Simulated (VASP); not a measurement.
Set up this calculation in VASP 6.6.1, as the native input.

- Task: single point
- Functional: PBE
- Dispersion: D3(BJ)
- Potentials or basis: VASP PAW PBE potentials, release 64 (Hg, O)
- Cutoff: 520 eV
- k mesh: 2 × 2 × 2, shifted
- Occupations: fermi-dirac, width 0.0388 eV
- Spin: no spin polarisation
- Dipole correction: no
- Further INCAR settings: LREAL = Auto; ALGO = Fast; EDIFF = 1e-06; NBANDS = 96

The structure of HgO lies in POSCAR:

```
HgO
1.0
   -5.4404944054     -3.1410709095      0.0000000000
    5.4404944054     -3.1410709094      0.0000000000
    0.0000000000      0.0000000000      8.8647212305
Hg O
9 9
Direct
    0.5107992722      0.2589076429      0.4989111203
    0.1775388601      0.5869590036      0.5005628361
    0.8347084535      0.9221859812      0.5001284174
    0.4150053189      0.8286743409      0.1666018549
    0.0778997283      0.1613607092      0.1643304919
    0.7457565309      0.4901856404      0.1700480997
    0.4153412196      0.5847412652      0.8348087670
    0.0766474475      0.9184402440      0.8313304850
    0.7469096430      0.2513760023      0.8316117121
    0.3060377328      0.1550566015     -0.0013903426
    0.9841178799      0.4938898232      0.0061875606
    0.6380398818      0.8197845775      0.0034683550
    0.5046326220      0.0310716167      0.6632082213
    0.1797269186      0.3475846410      0.6739651304
    0.8356704407      0.6772199515      0.6750568737
    0.4989145252      0.4711313884      0.3356051389
    0.1867432644      0.8169449970      0.3343009806
    0.8585123053      0.1518243256      0.3304893548
```

The cell comes from a database or a generator and needn't be the stable form of this composition.

One way to write it, as run:

INCAR

```
SYSTEM = HgO
PREC = Accurate ; ENCUT = 520
EDIFF = 1E-6 ; ISMEAR = -1
SIGMA = 0.0388 ; LREAL = Auto
LASPH = .TRUE. ; NELM = 100
ALGO = Fast ; ISIF = 2
LWAVE = .FALSE. ; LCHARG = .FALSE.
GGA = PE ; IVDW = 12
NBANDS = 96
```

KPOINTS

```
Automatic mesh
0
Gamma
  2 2 2
  0.5 0.5 0.5
```

Potentials or basis: VASP PAW PBE potentials, release 64 (Hg, O).

Launch:

```bash
$ cat potpaw_PBE.64/Hg/POTCAR potpaw_PBE.64/O/POTCAR > POTCAR
$ mpirun -np 1 vasp_std > vasp.out
```

It gave:

```
Pressure                   : 0.8 GPa
Largest force              : 1.500 eV/Å
Band gap on the k mesh     : 1.49 eV
Dispersion energy per atom : -0.247 eV
```

Caveat: the k mesh is coarse (spacing up to 0.58 Å⁻¹), so the values aren't converged; spin-orbit coupling is left out, which moves the levels of the heavy elements; forces of over 1 eV/Å show positions far from the minimum, so gaps and moduli don't describe the material at rest.

Run time: 5 min on 1 thread of Intel(R) Xeon(R) 6975P-C (Granite Rapids), on a shared host, peak memory 0.51 GiB.
